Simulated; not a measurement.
Calculated gradients around a point defect for SiC with Cd replacing Si

Defect: Cd replacing Si, cell charge -2, 54 atoms; a supercell of SiC (zinc blende type, F-43m) built from an entry of the Crystallography Open Database (COD), with the ions relaxed around the defect (PBE).

Space group F-43m (No. 216); a = 13.0740 Å.

| site | Wyckoff | site symmetry | x | y | z |
| --- | --- | --- | --- | --- | --- |
| Cd | 4a | -43m | 0.0000 | 0.0000 | 0.0000 |
| Si2 | 48h | ..m | 0.1667 | 0.9980 | 0.1667 |
| Si5 | 16e | .3m | 0.3328 | 0.8328 | 0.1672 |
| Si9 | 16e | .3m | 0.6665 | 0.6665 | 0.3335 |
| Si15 | 24f | 2.mm | 0.5000 | 0.6673 | 0.5000 |
| C28 | 16e | .3m | 0.0937 | 0.9063 | 0.0937 |
| C29 | 24g | 2.mm | 0.2500 | 0.9175 | 0.2500 |
| C33 | 48h | ..m | 0.5834 | 0.7502 | 0.4166 |
| C41 | 16e | .3m | 0.4166 | 0.5834 | 0.4166 |
| C54 | 4c | -43m | 0.7500 | 0.2500 | 0.7500 |

One atom of each set is listed; the run and its k-mesh use a cell of 54 atoms with edges of 9.24, 9.24, 9.24 Å.

Method: Kohn–Sham DFT, PBE, plane waves and PAW, scalar-relativistic, 420 eV cutoff, Γ-centred 3×3×3 k-points, Fermi–Dirac smearing 0.01 eV, cell charge -2.

V_zz is the principal component of the electric field gradient with the largest magnitude, and η = (V_xx − V_yy)/V_zz.

Question: List the sites by distance from the defect with their parameters.

Answer: The run is not spin-polarised.

| site | atoms alike | distance (Å) | V_zz (10²¹ V/m²) | η |
| --- | --- | --- | --- | --- |
| Cd | 1 | 0.00 | 0.00 | – |
| C28 | 4 | 2.12 | -0.72 | 0.00 |
| Si2 | 12 | 3.08 | -2.09 | 0.79 |
| C33 | 12 | 3.61 | 0.10 | 0.65 |
| Si15 | 6 | 4.35 | -0.38 | 0.72 |
| C29 | 6 | 4.75 | -1.08 | 0.18 |
| Si9 | 4 | 5.34 | 0.26 | 0.00 |
| Si5 | 4 | 5.34 | 0.59 | 0.00 |
| C41 | 4 | 5.66 | <0.005 | – |
| C54 | 1 | 5.66 | 0.00 | – |

In the pure host every site is cubic and has no gradient, so all of these come from the defect and its images.

The impurity has 4 C at 2.12 Å.

The defect repeats with the cell of 54 atoms, so it feels its images. C29, Si9, Si5, C41 and C54 lie about as near to a second image as to the first, so V_zz and η there (zeros too) aren't those beside a lone defect. The relaxation keeps the site symmetry -43m of the start, so the impurity can't leave its site; a start off the site could end lower. A uniform background compensates the cell's charge. Without spin–orbit coupling (the program notes it for Cd) the gradients can shift by some per cent, and by up to a factor of two as the program warns. With a gap of 0.6 eV on this mesh, small gradients can still move by 0.1 × 10²¹ V/m² or more as the k-mesh gets denser.

The relaxation (4 steps) took 3.9 min of wall time (3.9 min of CPU time) and 1.1 GiB at its peak, on 1 thread of Arm Neoverse V1 (aarch64; 8 cores open to the job, memory cap 3.0 GiB, no GPU), a shared host with a load of 0.7 a core.
